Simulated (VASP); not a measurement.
Crystal: TbTl.

```
CELL_PARAMETERS angstrom
3.76000 0.00000 0.00000
0.00000 3.76000 0.00000
0.00000 0.00000 3.76000
ATOMIC_POSITIONS crystal
Tl 0.50000 0.50000 0.50000
Tb 0.00000 0.00000 0.00000
```

- Program: VASP 6.6.1
- Task: relaxation of cell and atoms
- Functional: r2SCAN
- Potentials or basis: VASP PAW PBE potentials, release 64 (Tl_d, Tb)
- Cutoff: 600 eV
- k mesh: 7 × 7 × 7
- Occupations: methfessel-paxton, width 0.1 eV
- Spin: collinear spin, ferromagnetic start
- Starting moments: [0.0, 6.0] μB

At the start: pressure 1.6 GPa; volume 26.58 Å³/atom.

Task: How do energy, volume and symmetry change on relaxing?

Result: Over 3 steps the energy falls by 3.8 meV/atom and the volume is 27.35 Å³/atom (+2.9 %); space group Pm-3m (No. 221, to 0.05 Å); moment 6.28 μB per cell.

The path:
```csv
step,energy change (eV),largest force (eV/Å),pressure (GPa),volume (Å³)
1,0.0000,0.0000,1.64,53.16
2,-0.0066,0.0000,-0.54,55.27
3,-0.0076,0.0000,0.01,54.69
```

Final structure:
```yaml
crystal:
  lattice:
    - [3.79588, 0.00000, 0.00000]
    - [0.00000, 3.79588, 0.00000]
    - [0.00000, 0.00000, 3.79588]
  atoms:
    - { symbol: Tl, position: [0.50000, 0.50000, 0.50000] }
    - { symbol: Tb, position: [0.00000, 0.00000, 0.00000] }
```

Caveat: the magnetic or orbital state may not be the lowest; the PAW data sets were made with another functional, which shifts forces and pressure a little; without U or exact exchange the f levels are misplaced, which can close gaps and shift moments and volumes.

The r2SCAN cell relaxation behind this (2 atoms in its input) took 10 min of wall time on one MPI rank of Intel Xeon 6975P-C (Granite Rapids). Command: `mpirun -np 1 vasp_std > vasp.out`. The host was shared with other jobs.
